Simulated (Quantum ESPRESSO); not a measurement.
TiTeS under changes of volume

One of the cells (24.461 Å³/atom); the others are scaled copies at fixed shape and fractional positions:

```
CELL_PARAMETERS angstrom
3.60350 0.00000 0.00000
-1.80175 3.12072 0.00000
0.00000 0.00000 6.52559
ATOMIC_POSITIONS crystal
Te 0.00000 0.00000 0.74701
Ti 0.33333 0.66667 0.03327
S 0.66667 0.33333 0.21972
```

The cell comes from a database or a generator and needn't be the stable form of this composition.

| Quantity | Value |
| --- | --- |
| Program | Quantum ESPRESSO 7.5 |
| Functional | PBE |
| Potentials or basis | SSSP 1.3 efficiency PBE |
| Cutoff | 748 eV |
| Density cutoff | 5987 eV |
| k mesh | 9 × 9 × 4 |
| Occupations | fermi-dirac, width 0.05 eV |
| Spin | no spin polarisation |

| volume (Å³/atom) | energy over the lowest point (meV/atom) | pressure (GPa) | largest force (eV/Å) |
| --- | --- | --- | --- |
| 22.994 | 27.25 | 5.7 | 0.835 |
| 23.483 | 12.79 | 3.8 | 0.596 |
| 23.972 | ? | ? | ? |
| 24.461 | 0.00 | 0.5 | 0.169 |
| 24.950 | 0.63 | -0.9 | 0.162 |
| 25.440 | 5.35 | -2.2 | 0.337 |
| 25.929 | 13.75 | -3.3 | 0.499 |

What does the run at 23.972 Å³/atom give?

Energy over the lowest point 3.89 meV/atom; pressure 2.1 GPa; largest force 0.375 eV/Å.

Worked out: A Birch-Murnaghan fit of order 3 (a polynomial in V^(-2/3)) to the other rows has its minimum at 24.63 Å³/atom with B0 = V·E''(V) = 72 GPa and B' = 4.2 at fixed shape and positions, which overstates the stiffness. It gives 3.89 meV/atom at 23.972 Å³/atom, against the run's 3.89, and -dE/dV = 2.1 GPa, against 2.1.

Energies are extrapolated to zero smearing.

Caveats: this functional lacks dispersion, which binds the layers, so the pressure and a relaxed spacing across them are unreliable.

Time and hardware: 7 timed runs behind this (PBE single point; inputs of 3 atoms) took 64 to 80 s of wall time each (median 78 s), on one thread of Arm Neoverse V1. Launch command: `OMP_NUM_THREADS=1 pw.x -in pw.in > pw.out`. The hosts were shared, so the times are rough.
